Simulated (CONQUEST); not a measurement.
## In2Au under changes of volume

One of the cells (22.907 Å³/atom); the others are scaled copies at fixed shape and fractional positions:

```xyz
6
Lattice="4.5976 0.0000 0.0000 0.0000 4.5976 0.0000 0.0000 0.0000 6.5020" Properties=species:S:1:pos:R:3 pbc="T T T"
Au    0.0000    0.0000    0.0000
Au    2.2988    2.2988    3.2510
In    0.0000    2.2988    1.6255
In    2.2988    0.0000    4.8765
In    0.0000    2.2988    4.8765
In    2.2988    0.0000    1.6255
```

```yaml
Program: CONQUEST 1.3
Functional: PBE
Potentials_or_basis: PseudoDojo NC PBE, DZP, grid of 48 × 48 × 64 points
k_mesh: 6 × 6 × 4
Occupations: fermi-dirac, width 0.05 eV
Spin: no spin polarisation
```

```tsv
volume (Å³/atom)	energy over the lowest point (meV/atom)	pressure (GPa)
21.532	127.86	13.5
21.990	92.50	11.5
22.448	62.92	9.1
22.907	40.08	7.1
23.365	?	?
23.823	8.86	3.9
24.281	0.00	2.5
```

Question: What does the run at 23.365 Å³/atom give?

Answer: Energy over the lowest point 22.18 meV/atom; pressure 5.6 GPa.

Worked out: A Birch-Murnaghan fit of order 3 (a polynomial in V^(-2/3)) to the other rows has no minimum within the range. It gives 22.02 meV/atom at 23.365 Å³/atom, against the run's 22.18, and -dE/dV = 5.4 GPa, against 5.6.

Energies are extrapolated to zero smearing.

Caveats: the basis of atomic orbitals isn't converged, which shifts pressures, moduli and gaps; the run breaks the cell's symmetry a little.

Run times: 7 timed runs behind this (PBE equation of state) took 1.9 to 2.1 min of wall time each (median 1.9 min), on one thread of Intel Xeon 6975P-C (Granite Rapids). Launch command: `OMP_NUM_THREADS=1 Conquest`. The hosts were shared with other jobs, which can slow a run.
